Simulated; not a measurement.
# Tl: a single-point run

The task is a single-point run on Tl. The structure is shown as the input types it.

Method: Kohn-Sham DFT, with the functional, basis and potentials that each input names.

## 1. Starting point

The structure is hexagonal, space group P6_3/mmc (No. 194). The conventional cell has a = 3.386 Å, b = 3.386 Å, c = 5.413 Å, α = 90.00°, β = 90.00°, γ = 120.00°. Tl (site symmetry -6m2) is surrounded by 12 Tl at 3.34 to 3.39 Å.

As a file:

```cif
data_structure
_symmetry_space_group_name_H-M 'P6_3/mmc'
_symmetry_Int_Tables_number 194
_cell_length_a 3.3860
_cell_length_b 3.3860
_cell_length_c 5.4132
_cell_angle_alpha 90.000
_cell_angle_beta 90.000
_cell_angle_gamma 120.000
_cell_volume 53.75
loop_
_atom_site_label
_atom_site_type_symbol
_atom_site_symmetry_multiplicity
_atom_site_Wyckoff_symbol
_atom_site_fract_x
_atom_site_fract_y
_atom_site_fract_z
_atom_site_occupancy
Tl1 Tl 2 c 0.33333 0.66667 0.25000 1
```

## 2. Running it

Input file input.yaml:

```yaml
crystal:
  lattice:
    - [3.3860481321, 0.0, 0.0]
    - [-1.6930240661, 2.9324037009, 0.0]
    - [0.0, 0.0, 5.4131726928]
  atoms:
    - { symbol: Tl, position: [0.3333333333, 0.6666666667, 0.25] }
    - { symbol: Tl, position: [0.6666666667, 0.3333333333, 0.75] }
kpoints:
  mp_grid: { grid: [11, 11, 6] }
scf:
  occupations: { method: fermi_dirac, width: 0.05 }
  max_iter: 60
hamiltonian:
  xc: pbe
  pseudopotentials: { kind: paw }
  hubbard: { sites: [{ species: Tl, l: p, u_eff: -5.0 }] }
output:
  forces: true
  stress: true
  eigenvalues: true
  efg: { contact_densities: true }
```

Run with:

```sh
> dft run input.yaml --threads 1 --pin off --max-ram 2048MiB --backend cpu --events-out ev --progress --plain --runs-dir out
```

Q: Will this input give a usable result? If not, why, and what should change?

The program finished normally, with warnings (gradients without spin orbit). Convergence says nothing about whether the input makes sense.

In the input, hamiltonian.hubbard.sites is [{species: Tl, l: p, u_eff: -5.0}]. A U of this value distorts the shell's occupations and the levels near the Fermi energy.

To check: delete hamiltonian.hubbard.sites.

Run times: of two timed runs behind this (inputs of 2 atoms), the shorter took 4.2 s of wall time and the longer 5.3 s, on one thread (processor not recorded). The program was a development build.
